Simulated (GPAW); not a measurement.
# Te2Pd (Merenskyite) (P-3m1) in GPAW: equation of state

Aim: energy against volume of Te2Pd (Merenskyite) in PBEsol, for its equilibrium volume and stiffness.

Everything below comes from runs of GPAW 26.7.0. Logs are shortened: lines on timing, memory, paths and dates and some standing lists are left out, and cuts for length are marked. The log counts tension as positive stress, the text compression.

### 1 The crystal as given

It takes space group P-3m1 (No. 164, trigonal). Conventional cell: a = 4.037 Å, b = 4.037 Å, c = 5.126 Å, α = 90.00°, β = 90.00°, γ = 120.00°. Around Te (site symmetry 3m) lie 3 Pd at 2.66 Å. Pd (site symmetry -3m) is surrounded by 6 Te at 2.66 Å.

### 2 Equation of state, PBEsol

Contents of run.py:

```python
from ase import Atoms
from ase.eos import EquationOfState
from ase.io import Trajectory
from ase.units import GPa
from ase.parallel import parprint
from gpaw import GPAW, PW, setup_paths

setup_paths.insert(0, '.')

atoms = Atoms(['Te', 'Te', 'Pd'],
              cell=[[4.0365, 0.0, 0.0],
                    [-2.01825, 3.4957115424, 0.0],
                    [0.0, 0.0, 5.1262]],
              scaled_positions=[[0.6666666667, 0.3333333333, 0.75],
                                [0.3333333333, 0.6666666667, 0.25],
                                [0.0, 0.0, 0.0]],
              pbc=True)

traj = Trajectory('eos.traj', 'w')
volumes, energies = [], []
for x in [0.94, 0.96, 0.98, 1.0, 1.02, 1.04, 1.06]:
    a = atoms.copy()
    a.set_cell(atoms.cell * x**(1 / 3), scale_atoms=True)
    calc = GPAW(mode=PW(600),
                xc='PBEsol',
                kpts={'size': (8, 8, 5), 'gamma': True},
                occupations={'name': 'fermi-dirac', 'width': 0.05},
                nbands=26,
                convergence={'density': 1e-05, 'energy': 1e-05},
                maxiter=150,
                txt=f'eos-{x:.2f}.txt')
    a.calc = calc
    energies.append(a.get_potential_energy(force_consistent=True))
    volumes.append(a.get_volume())
    p = -a.get_stress()[:3].mean() / GPa
    calc.write(f'eos-{x:.2f}.gpw')
    traj.write(a)
    parprint(f'{x:.2f} {volumes[-1]:10.4f} A^3 {energies[-1]:14.6f} eV {p:9.3f} GPa', flush=True)

v0, e0, B = EquationOfState(volumes, energies, eos='birchmurnaghan').fit()
parprint(f'V0 = {v0:.4f} A^3, E0 = {e0:.6f} eV, B0 = {B / GPa:.2f} GPa')
```

Potentials or basis: PAW data sets generated in the run's folder for this functional, pw.

Run with:

```bash
$ gpaw-setup -f PBEsol Pd Te
$ OMP_NUM_THREADS=1 mpirun -n 4 gpaw python run.py
```

Output:

```text
__  _  _
 | _ |_)|_||  |
 |__||  | ||/\| - 26.7.0

Input parameters:
  mode=PW(ecut=600.0),
  convergence={'density': 1e-05, 'energy': 1e-05},
  kpts=MonkhorstPack(size=(8, 8, 5), gamma=True),
  maxiter=150,
  nbands=26,
  occupations=Occupations(name='fermi-dirac', width=0.05),
  xc=XC(name='PBEsol')

Diagonalizing LCAO Hamiltonian
Converting LCAO to pw mode

             Te

         Te

       Pd

Atoms  # Å, Bohr magnetons
|   | symbol |         x |        y |        z |    initial magnetic moments |
|---|--------|-----------|----------|----------|-----------------------------|
| 0 |     Te |  1.977050 | 1.141450 | 3.766166 | ( 0.0000,  0.0000,  0.0000) |
| 1 |     Te | -0.000000 | 2.282900 | 1.255389 | ( 0.0000,  0.0000,  0.0000) |
| 2 |     Pd |  0.000000 | 0.000000 | 0.000000 | ( 0.0000,  0.0000,  0.0000) |

Unit cell  # Å
| periodic |         x |        y |        z |  lengths |     angles |
|----------|-----------|----------|----------|----------|------------|
|      yes |  3.954099 | 0.000000 | 0.000000 | 3.954099 |  90.000000 |
|      yes | -1.977050 | 3.424350 | 0.000000 | 3.954099 |  90.000000 |
|      yes |  0.000000 | 0.000000 | 5.021554 | 5.021554 | 120.000000 |

Number of symmetries: 12
Symmetry operations  # r_c * U_cc + t_c -> r_c
|    | kind |            matrix            |
|----|------|------------------------------|
|  0 |  σ   |  1, 1, 0,  0,-1, 0,  0, 0, 1 |
|  1 |  S6  |  1, 1, 0, -1, 0, 0,  0, 0,-1 |
|  2 |  E   |  1, 0, 0,  0, 1, 0,  0, 0, 1 |
|  3 |  C2  |  1, 0, 0, -1,-1, 0,  0, 0,-1 |
|  4 |  C2  |  0, 1, 0,  1, 0, 0,  0, 0,-1 |
|  5 |  C3  |  0, 1, 0, -1,-1, 0,  0, 0, 1 |
|  6 |  S6  |  0,-1, 0,  1, 1, 0,  0, 0,-1 |
|  7 |  σ   |  0,-1, 0, -1, 0, 0,  0, 0, 1 |
|  8 |  σ   | -1, 0, 0,  1, 1, 0,  0, 0, 1 |
|  9 |  i   | -1, 0, 0,  0,-1, 0,  0, 0,-1 |
| 10 |  C3  | -1,-1, 0,  1, 0, 0,  0, 0, 1 |
| 11 |  C2  | -1,-1, 0,  0, 1, 0,  0, 0,-1 |

BZ-sampling:
  Number of BZ points: 320
  Number of IBZ points: 40

  Monkhorst-Pack size: [8, 8, 5]
  Monkhorst-Pack shift: [0.0625, 0.0625, 0.0]

K-points  # in reciprocal-cell coordinates
|     |                                coordinates |     weight |
|-----|--------------------------------------------|------------|
|   0 | (  0.00000000,   0.00000000,   0.00000000) | 0.00312500 |
|   1 | (  0.00000000,   0.00000000,   0.20000000) | 0.00625000 |
|   2 | (  0.00000000,   0.00000000,   0.40000000) | 0.00625000 |
|   3 | (  0.12500000,   0.00000000,  -0.40000000) | 0.01875000 |
|   4 | (  0.12500000,   0.00000000,  -0.20000000) | 0.01875000 |
|   5 | (  0.12500000,   0.00000000,   0.00000000) | 0.01875000 |
|   6 | (  0.12500000,   0.00000000,   0.20000000) | 0.01875000 |
|   7 | (  0.12500000,   0.00000000,   0.40000000) | 0.01875000 |
|   8 | (  0.25000000,  -0.12500000,   0.00000000) | 0.01875000 |
|   9 | (  0.25000000,  -0.12500000,   0.20000000) | 0.03750000 |
| ... |                                            |            |
|  39 | (  0.50000000,   0.50000000,   0.40000000) | 0.01875000 |

Plane wave coefficients: 2282
Cutoff: 600.0 eV

Spin-components: 1 (collinear spins)
Bands:           26
Projectors:      16
Spin-degeneracy: 2
Datatype:        complex128

Parallelization:
  kpt:    4
  domain: 1
  band:   1

Density:
  Valence electrons: 28.0
  Components: 1
  Grid points: [24 24 30]
  Charge: 0.0  # |e|

Potential:
  Grid points: [24 24 30]

species:
  Te:
    name:    Tellurium
    Z:       52.0
    valence: 6
    core:    46
    charge:  0.0  # [|e|]
    compensation charges:
      type: gauss
      rc: 0.36  # [Å]
      lmax: 2
    cutoffs:
      filter: 2.09  # [Å]
      core: 3.17  # [Å]
    projectors
    | kind |    occ | energy [eV] | rcut [Å] |
    |------|--------|-------------|----------|
    |   5s |  2.000 |     -15.132 |    1.180 |
    |   5p |  4.000 |      -5.970 |    1.196 |
    |    s |        |      12.080 |    1.180 |
    |    p |        |      21.241 |    1.196 |
    |    d |        |       0.000 |    1.238 |

    Using partial waves for Te as LCAO basis

  Pd:
    name:    Palladium
    Z:       46.0
    valence: 16
    core:    30
    charge:  0.0  # [|e|]
    compensation charges:
      type: gauss
      rc: 0.38  # [Å]
      lmax: 2
    cutoffs:
      filter: 2.38  # [Å]
      core: 2.28  # [Å]
    projectors
    | kind |    occ | energy [eV] | rcut [Å] |
    |------|--------|-------------|----------|
    |   5s |  0.000 |      -3.290 |    1.228 |
    |   4p |  6.000 |     -51.151 |    1.360 |
    |   5p |  0.000 |      -0.235 |    1.360 |
    |   4d | 10.000 |      -4.049 |    1.228 |
    |    s |        |      23.922 |    1.228 |
    |    d |        |      23.162 |    1.228 |

    Using partial waves for Pd as LCAO basis

Reference energy: -506584.417342  # eV

eigensolver:
[... 26 lines left out ...]
convergence criteria:
- Maximum integral of absolute [dens]ity change: 1e-05 electrons / valence electron
- Maximum [total energy] change in last 3 cyles: 1e-05 eV / valence electron
- Maximum integral of absolute [eigenst]ate change: 4e-08 eV^2 / valence electron
maximum number of iterations: 150

SCF iterations
|iter     | |      energy | eigst |  dens |
|---------|-|-------------|-------|-------|
|iter:   1| |  -15.979155 | +0.47 |       |
|iter:   2| |  -14.306950 | -1.37 | -0.86 |
|iter:   3| |  -12.800342 | -0.94 | -1.00 |
|iter:   4| |  -12.749018 | -2.46 | -1.47 |
|iter:   5| |  -12.711287 | -2.74 | -1.65 |
|iter:   6| |  -12.709258 | -4.21 | -2.31 |
|iter:   7| |  -12.709146 | -5.07 | -2.91 |
|iter:   8| |  -12.709149c| -5.95 | -3.61 |
|iter:   9| |  -12.709150c| -6.76 | -4.18 |
|iter:  10| |  -12.709150c| -7.69c| -4.78 |
|iter:  11| |  -12.709150c| -7.89c| -5.27c|

Converged in 11 steps
Energy contributions relative to reference atoms: (reference = -506584.417342)

Energy contributions:
  Kinetic:          23.277199
  Coulomb:         -24.321914
  Zero:              0.000935
  External:          0.000000
  Xc:              -11.657770
  Entropy:          -0.015200
  Spinorbit:         0.000000
  ----------------------------
  Free energy:     -12.716751
  Extrapolated:    -12.709150

dipole moment: (-5.925793, -10.263774, -15.051059)  # |e|*Ang

Fermi level: 9.013
Eigenvalues  # (at kpt = [0.000, 0.000, 0.000])
| band index |      eig [eV] | occ [0-2] |
|------------|---------------|-----------|
|          0 |       -42.461 |     2.000 |
|        ... |               |           |
|          5 |         2.214 |     2.000 |
|          6 |         3.051 |     2.000 |
|          7 |         3.051 |     2.000 |
|          8 |         4.956 |     2.000 |
|          9 |         4.956 |     2.000 |
|         10 |         6.386 |     2.000 |
[... 8 lines left out ...]
|         19 |        15.289 |     0.000 |
|         20 |        18.612 |     0.000 |
|        ... |               |           |
|         25 |        19.925 |     0.000 |

No gap
No difference between direct/indirect transitions

Stress tensor  # eV/Ang^3
|         x |         y |         z |
|-----------|-----------|-----------|
| -0.062982 |  0.000000 |  0.000000 |
|  0.000000 | -0.062982 |  0.000000 |
|  0.000000 |  0.000000 | -0.045073 |

# Writing to eos-0.94.gpw (mode='')
```

Wall time 1.8 min (4 MPI ranks of Arm Neoverse V1, shared host); peak memory 0.3 GiB.

Results:

```
Equilibrium volume                        : 24.58 Å³/atom
Bulk modulus at fixed shape and positions : 92 GPa
Pressure derivative of the bulk modulus   : 4.9
```

Energy against volume, from the lowest point:
```tsv
volume (Å³/atom)	energy (meV/atom)
22.664	50.63
23.147	27.24
23.629	11.55
24.111	2.72
24.593	0.00
25.075	2.71
25.558	10.26
```

Caveat: the cell was scaled at fixed shape and fractional positions, which overstates the stiffness of a crystal with free parameters, most of all of layers and chains.
